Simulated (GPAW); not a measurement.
The system is SnO.

```xyz
4
Lattice="3.8137 0.0000 0.0000 0.0000 3.8137 0.0000 0.0000 0.0000 4.8869" Properties=species:S:1:pos:R:3 pbc="T T T"
Sn    1.9068    0.0000    3.7367
Sn    0.0000    1.9068    1.1503
O     0.0000    0.0000    0.0000
O     1.9068    1.9068    0.0000
```

The cell is a database's computed one.

```yaml
Program: GPAW 26.7.0
Task: relaxation of cell and atoms
Functional: PBEsol
Dispersion: D3(BJ)
Potentials_or_basis: PAW data sets generated in the run's folder for this functional
Cutoff: 800 eV
Basis: pw
k_mesh: 5 × 5 × 4
Occupations: fermi-dirac, width 0.05 eV
Spin: no spin polarisation
```

At the start: pressure -3.2 GPa; volume 17.77 Å³/atom.

Q: Where does the relaxation end?

A: Over 12 steps the energy falls by 17.6 meV/atom and the volume is 16.08 Å³/atom (-9.5 %); space group P4/nmm (No. 129, to 0.05 Å).

The path:
| step | energy change (eV) | largest force (eV/Å) | pressure (GPa) | volume (Å³) |
| --- | --- | --- | --- | --- |
| 1 | 0.0000 | 0.0205 | -3.17 | 71.08 |
| 2 | -0.0049 | 0.0657 | -2.86 | 70.81 |
| 3 | -0.0310 | 0.4335 | 0.29 | 68.06 |
| 4 | -0.0356 | 0.3845 | 0.44 | 67.62 |
| 5 | -0.0483 | 0.0327 | 0.10 | 66.17 |
| 6 | -0.0495 | 0.0454 | -0.01 | 65.91 |
| 7 | -0.0521 | 0.1385 | -0.21 | 65.58 |
| 8 | -0.0582 | 0.2569 | -0.51 | 64.89 |
| 9 | -0.0645 | 0.2628 | -0.53 | 64.25 |
| 10 | -0.0687 | 0.1513 | -0.32 | 64.11 |
| 11 | -0.0703 | 0.0280 | -0.09 | 64.28 |
| 12 | -0.0704 | 0.0013 | -0.01 | 64.32 |

Final structure:
```
Sn O
1.0
     3.75873    0.00000    0.00000
     0.00000    3.75873    0.00000
     0.00000    0.00000    4.55235
Sn O
2 2
Cartesian
  1.8794 0.0000 3.3966
  0.0000 1.8794 1.1558
  0.0000 0.0000 0.0000
  1.8794 1.8794 0.0000
```

Caveat: the real-space grid changes only in steps as the cell moves; pairwise dispersion overbinds metals, which lowers pressure and volume.

Cost: the PBEsol+D3(BJ) cell relaxation behind this (4 atoms in its input) took 6.2 min on one thread of Arm Neoverse V1. The host was shared, so the time is rough.
